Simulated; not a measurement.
A run of the program is set up as follows.

The input input.yaml:

```yaml
crystal:
  lattice:
    - [0.0, 3.3052, 3.3052]
    - [3.3052, 0.0, 3.3052]
    - [3.3052, 3.3052, 0.0]
  atoms:
    - { symbol: Sn, position: [0.5, 0.5, 0.5] }
    - { symbol: Ti, position: [0.0, 0.0, 0.0] }
    - { symbol: Ti, position: [0.25, 0.25, 0.25] }
    - { symbol: Ti, position: [0.75, 0.75, 0.75] }
kpoints:
  mp_grid: { grid: [7, 7, 7] }
scf:
  occupations: { method: fermi_dirac, width: 0.05 }
hamiltonian:
  xc: pbesol
  pseudopotentials: { kind: all_electron, lapw: { basis_error: 0.001 } }
output:
  forces: true
  stress: true
  eigenvalues: true
  populations: true
```

Potentials or basis: all-electron LAPW, scalar-relativistic.

Run with:

```sh
$ dft run input.yaml --threads 2 --pin off --max-ram 8192MiB --backend cpu --events-out ev --progress --plain --runs-dir out
```

Predict the band gap on the k mesh.

none (metal or under the smearing width).

What does it give for the pressure?

-5.2 GPa.

What does it give for the Loewdin charges?

Sn -0.67; Ti +0.17, +0.42 e.

The PBEsol single point behind this (4 atoms in its input) took 15 s on 2 threads of Intel Xeon Platinum 8175M (Skylake/Cascade Lake), with a peak memory of 0.43 GiB. The host was shared, so the time is rough. The program was a development build.
